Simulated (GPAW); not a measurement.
The system is BeS.

```
S Be
1.0
     0.00000    2.42500    2.42500
     2.42500    0.00000    2.42500
     2.42500    2.42500    0.00000
S Be
1 1
Direct
  0.75000 0.75000 0.75000
  0.00000 0.00000 0.00000
```

* Program: GPAW 26.7.0
* Task: relaxation of cell and atoms
* Functional: revPBE
* Potentials or basis: the program's PAW data sets (release 1.2.1) made for this functional
* Cutoff: 800 eV
* Basis: pw
* k mesh: 9 × 9 × 9
* Occupations: fermi-dirac, width 0.05 eV
* Spin: no spin polarisation

At the start: pressure 4.2 GPa; volume 14.26 Å³/atom.

Q: How do energy, volume and symmetry change on relaxing?

A: Over 3 steps the energy falls by 8.1 meV/atom and the volume is 14.87 Å³/atom (+4.3 %); space group F-43m (No. 216, to 0.05 Å).

Step by step:
| step | energy change (eV) | largest force (eV/Å) | pressure (GPa) | volume (Å³) |
| --- | --- | --- | --- | --- |
| 1 | 0.0000 | 0.0000 | 4.17 | 28.52 |
| 2 | -0.0054 | 0.0000 | 3.35 | 28.75 |
| 3 | -0.0161 | 0.0000 | 0.12 | 29.74 |

Final structure:
```
S Be
1.0
     0.00000    2.45911    2.45911
     2.45911    0.00000    2.45911
     2.45911    2.45911    0.00000
S Be
1 1
Direct
  0.75000 0.75000 0.75000
  0.00000 0.00000 0.00000
```

Caveat: the real-space grid changes only in steps as the cell moves.

Run time: the revPBE cell relaxation behind this (2 atoms in its input) needed 37 s (wall time) on one thread of Arm Neoverse V1. The host was shared with other jobs, which can slow a run.
